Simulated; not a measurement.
# Bi2Te2Se (R-3m): notebook, part 2 of 2

The steps go on from the part before.

### Step 3. Relaxation of cell and atoms, PBE+D3(BJ)

The input, input.yaml:

```yaml
crystal:
  lattice:
    - [2.1609687617, 1.2476358963, 10.5855712543]
    - [-2.1609687617, 1.2476358963, 10.5855712543]
    - [0.0, -2.4952717926, 10.5855712543]
  atoms:
    - { symbol: Bi, position: [0.39172124, 0.39172124, 0.39172124] }
    - { symbol: Bi, position: [0.60827876, 0.60827876, 0.60827876] }
    - { symbol: Te, position: [0.78040487, 0.78040487, 0.78040487] }
    - { symbol: Te, position: [0.21959513, 0.21959513, 0.21959513] }
    - { symbol: Se, position: [0.0, 0.0, 0.0] }
hamiltonian:
  xc: pbe
  pseudopotentials: { kind: paw }
  dispersion: d3bj
kpoints:
  mp_grid: { grid: [7, 7, 7] }
scf:
  occupations: { method: fermi_dirac, width: 0.05 }
output:
  forces: true
  stress: true
  write_density: true
  write_potential: true
  elf: true
  volumetric_format: npy
relax:
  f_tol: 0.01
  max_steps: 40
  cell: { stress_tol: 0.05 }
```

Potentials or basis: built-in PAW.

On the command line:

```bash
$ dft run input.yaml --threads 2 --pin off --max-ram 5632MiB --backend cpu --events-out ev --progress --plain --runs-dir out
```

Wall time 2.5 min (2 threads of Intel Xeon at 2.50GHz (Skylake/Cascade Lake), shared host); peak memory 0.68 GiB.

Results (log left out):

| Item | Value |
| --- | --- |
| Free energy | -44225.7252 eV |
| Relaxed volume | 31.74 Å³/atom |
| Relaxed cell | a = 10.225 Å, b = 10.225 Å, c = 10.225 Å, α = 24.27°, β = 24.27°, γ = 24.27° |
| Space group after relaxing (to 0.05 Å) | R-3m (No. 166) |
| Energy gained by relaxing | 17.3 meV/atom |
| Ionic steps | 7 |
| Pressure after relaxing | 0.0 GPa |
| Band gap on the k mesh | 0.07 eV, direct |

Step by step:
```csv
step,energy change (eV),largest force (eV/Å),volume (Å³)
1,0.0000,0.1291,171.24
2,-0.0635,0.1420,159.45
3,-0.0826,0.0157,157.83
4,-0.0880,0.0401,158.99
5,-0.0884,0.0090,158.38
6,-0.0885,0.0008,158.69
7,-0.0866,0.0010,158.69
```

Final structure:
```yaml
crystal:
  lattice:
    - [2.14905, 1.24076, 9.91887]
    - [-2.14905, 1.24076, 9.91887]
    - [0.00000, -2.48151, 9.91887]
  atoms:
    - { symbol: Bi, position: [0.39492, 0.39492, 0.39492] }
    - { symbol: Bi, position: [0.60508, 0.60508, 0.60508] }
    - { symbol: Te, position: [0.78784, 0.78784, 0.78784] }
    - { symbol: Te, position: [0.21216, 0.21216, 0.21216] }
    - { symbol: Se, position: [0.00000, 0.00000, 0.00000] }
```

Levels at points of the mesh, in eV from the valence-band top:
```
           k point  band 35  band 36  band 37  band 38  band 39  band 40  band 41  band 42  band 43  band 44
(0.00, 0.00, 0.00)    -1.55    -1.55    -0.96    -0.96     0.00     0.07     0.82     0.82     1.97     2.30
```

Caveat: odd divisions of the mesh miss points on the zone boundary, where band edges often lie, so the gap on the mesh can be too wide; the plane-wave basis is chosen anew once the cell has moved, so the energies of steps on either side of that aren't comparable; spin-orbit coupling is left out, which as a rule narrows the gap of such compounds by several tenths of an eV. A k mesh can miss the band edges.

### Step 4. Relaxation of cell and atoms, PBE+D4

Changes to input.yaml since step 3:

```diff
@@ -14,3 +14,3 @@
   pseudopotentials: { kind: paw }
-  dispersion: d3bj
+  dispersion: d4
 kpoints:
@@ -22,6 +22,2 @@
   stress: true
-  write_density: true
-  write_potential: true
-  elf: true
-  volumetric_format: npy
 relax:
```

On the command line:

```bash
$ dft run input.yaml --threads 2 --pin off --max-ram 5632MiB --backend cpu --events-out ev --progress --plain --runs-dir out
```

Run time: 1.8 min. Hardware: 2 threads of Intel Xeon at 2.50GHz (Skylake/Cascade Lake), shared host; peak memory 0.67 GiB.

Results (log left out):

```
Free energy                            : -44225.9390 eV
Relaxed volume                         : 31.64 Å³/atom
Relaxed cell                           : a = 10.201 Å, b = 10.201 Å, c = 10.201 Å, α = 24.32°, β = 24.32°, γ = 24.32°
Space group after relaxing (to 0.05 Å) : R-3m (No. 166)
Energy gained by relaxing              : 18.2 meV/atom
Ionic steps                            : 6
Pressure after relaxing                : 0.0 GPa
Largest force after relaxing           : 0.009 eV/Å
```

Forces in eV/Å, atoms in the order of the input:
```
Bi   0.000  0.000 -0.007
Bi   0.000  0.000  0.007
Te   0.000  0.000 -0.009
Te   0.000  0.000  0.009
Se   0.000  0.000  0.000
```

Step by step:
```
step  energy change (eV)  largest force (eV/Å)  volume (Å³)
   1              0.0000                0.1299       171.24
   2             -0.0672                0.1582       159.04
   3             -0.0869                0.0195       157.73
   4             -0.0925                0.0357       158.80
   5             -0.0928                0.0088       158.21
   6             -0.0908                0.0086       158.21
```

Final structure:
```
Bi Te Se
1.0
     2.14838    1.24037    9.89487
    -2.14838    1.24037    9.89487
     0.00000   -2.48073    9.89487
Bi Te Se
2 2 1
Cartesian
  0.0000 0.0000 11.7264
  0.0000 0.0000 17.9582
  0.0000 0.0000 23.3942
  0.0000 0.0000 6.2904
  0.0000 0.0000 0.0000
```

Caveat: the plane-wave basis is chosen anew once the cell has moved, so the energies of steps on either side of that aren't comparable; spin-orbit coupling is left out, which moves the levels of the heavy elements.

### Step 5. Single point, PBE

Changes to input.yaml since step 4:

```diff
@@ -14,3 +14,2 @@
   pseudopotentials: { kind: paw }
-  dispersion: d4
 kpoints:
@@ -18,3 +17,3 @@
 scf:
-  occupations: { method: fermi_dirac, width: 0.05 }
+  occupations: { method: gaussian, width: 0.011 }
 output:
@@ -22,5 +21,6 @@
   stress: true
-relax:
-  f_tol: 0.01
-  max_steps: 40
-  cell: { stress_tol: 0.05 }
+  eigenvalues: true
+  write_density: true
+  write_potential: true
+  elf: true
+  volumetric_format: npy
```

Potentials or basis: built-in PAW.

On the command line:

```bash
$ dft run input.yaml --threads 2 --pin off --max-ram 5632MiB --backend cpu --events-out ev --progress --plain --runs-dir out
```

The log of the run:

```text
Warning: RAYON_NUM_THREADS=2 ignored (pool sized by the plan → 2); use --threads N
basis.fft_grid_basis auto: the FFT boxes are laid along the combinations [[1, -1, 0], [0, 1, 0], [0, -1, 1]] of the cell's own vectors, 4.322, 10.876 and 4.322 Å long. The dense box has 30×75×30 points. Along the cell's own vectors, as sized, it would have 75×75×75, 6.25 times as many. Of the 12 symmetry operations that the crystal satisfies within crystal.symmetry.tolerance (time reversal apart; of a slab, those that keep its plane) the dense box along the cell's own vectors carries 12, and the one as laid loses 8 of those. basis.fft_grid_basis: typed keeps the cell's own vectors: state it where this run's energies or levels are differenced outside the engine with another run's, or held beside a run that keeps those vectors. Those combinations have planes normal to reciprocal vector 3, as the cell's own vectors have. Each planar average written beside output.write_density, output.write_potential has a row for each plane of the box: 30. The volumetric files lie along those combinations, not along the cell's own vectors: a cube or XSF file states them, and fields.json those of NumPy files.
[... 73 lines left out ...]
  k-point 2: bands = ["-39.0385", "-39.0356", "-39.0356", "-39.0217", "-39.0216", "-28.2390", "-28.2387", "-28.2383", "-28.2379", "-28.2328", "-28.2326", "-28.2325", "-28.2321", "-28.2288", "-28.2287", "-14.8847", "-14.8808", "-14.8704", "-14.8703", "-14.8680", "-14.8662", "-14.8637", "-14.8613", "-14.8596", "-14.8591", "-4.9320", "-3.7387", "-3.1916", "-1.2265", "-0.8891", "4.0326", "4.9501", "5.1391", "5.3195", "6.2225", "6.2634", "7.0381", "7.2188", "7.5455", "9.1599", "10.0898", "10.3182", "10.8767", "11.2540", "12.0733", "12.4192", "14.2498"]
  k-point 43: bands = ["-39.0386", "-39.0356", "-39.0356", "-39.0217", "-39.0216", "-28.2390", "-28.2388", "-28.2387", "-28.2384", "-28.2327", "-28.2326", "-28.2323", "-28.2322", "-28.2292", "-28.2290", "-14.8798", "-14.8772", "-14.8753", "-14.8732", "-14.8671", "-14.8662", "-14.8648", "-14.8641", "-14.8617", "-14.8603", "-5.3606", "-4.2790", "-3.2992", "-1.0309", "-0.1990", "5.1781", "5.7742", "5.8887", "6.0364", "6.3799", "6.6936", "7.3634", "7.4111", "7.8237", "9.0648", "9.6836", "9.8826", "10.4788", "10.7828", "10.9964", "13.3359", "14.0388"]
```

rho_z.tsv:

```text
# z_ang	rho[e/angstrom^3]
# format = dft-planar-average/11
# lattice	2.160968762	1.247635896	10.585571254
# lattice	-2.160968762	1.247635896	10.585571254
# lattice	0.000000000	-2.495271793	10.585571254
# sites	5
# site	83	0.000000000	0.000000000	12.439779294
# site	83	0.000000000	0.000000000	19.316934469
# site	52	0.000000000	0.000000000	24.783094076
# site	52	0.000000000	0.000000000	6.973619687
# site	34	0.000000000	0.000000000	0.000000000
0.000000	5.577565e-1
0.362523	5.223236e-1
0.725046	4.508598e-1
1.087569	4.037611e-1
1.450092	4.041828e-1
1.812616	4.364777e-1
[... 22 lines left out ...]
10.150647	4.508598e-1
10.513170	5.223236e-1
```

It took 27 s on 2 threads of Intel Xeon at 2.50GHz (Skylake/Cascade Lake), shared host; peak memory 0.66 GiB.

Results:

```yaml
Free_energy: -44223.6154 eV
Pressure: 0.9 GPa
Largest_force: 0.139 eV/Å
Band_gap_on_the_k_mesh: 0.47 eV, direct
```

Forces on the atoms (eV/Å):
```
Bi   0.000  0.000 -0.050
Bi   0.000  0.000  0.050
Te   0.000  0.000  0.139
Te   0.000  0.000 -0.139
Se   0.000  0.000  0.000
```

Caveat: odd divisions of the mesh miss points on the zone boundary, where band edges often lie, so the gap on the mesh can be too wide; spin-orbit coupling is left out, which as a rule narrows the gap of such compounds by several tenths of an eV.

### Step 6. Summary

| task | level | cell | smearing | gap on the mesh (eV) | pressure (GPa) | relaxed volume (Å³/atom) | largest force (eV/Å) |
| --- | --- | --- | --- | --- | --- | --- | --- |
| relaxation of cell and atoms | RPBE | relaxed | fermi-dirac 0.05 eV | 0.98 | 0.0 | 42.76 | - |
| relaxation of cell and atoms | PBE+D3(BJ) | relaxed | fermi-dirac 0.05 eV | 0.07 | 0.0 | 31.74 | - |
| relaxation of cell and atoms | PBE+D4 | relaxed | fermi-dirac 0.05 eV | - | 0.0 | 31.64 | 0.01 |
| single point | PBE | as given | gaussian 0.011 eV | 0.47 | 0.9 | - | 0.14 |

Alike in all rows: potentials or basis built-in PAW; no spin polarisation; k mesh 7 × 7 × 7; cutoff (eV) 420.

Caveats: odd divisions of the mesh miss points on the zone boundary, where band edges often lie, so the gap on the mesh can be too wide (some runs); the plane-wave basis is chosen anew once the cell has moved, so the energies of steps on either side of that aren't comparable (some runs); spin-orbit coupling is left out, which as a rule narrows the gap of such compounds by several tenths of an eV (some runs); the volume moved by over 15 % (some runs); the PAW data sets come from PBE, with cores solved anew for the run's functional, which leaves a small shift of forces and pressure (some runs); spin-orbit coupling is left out, which moves the levels of the heavy elements (some runs).

Absolute energies hang on the potentials; compare differences alone.
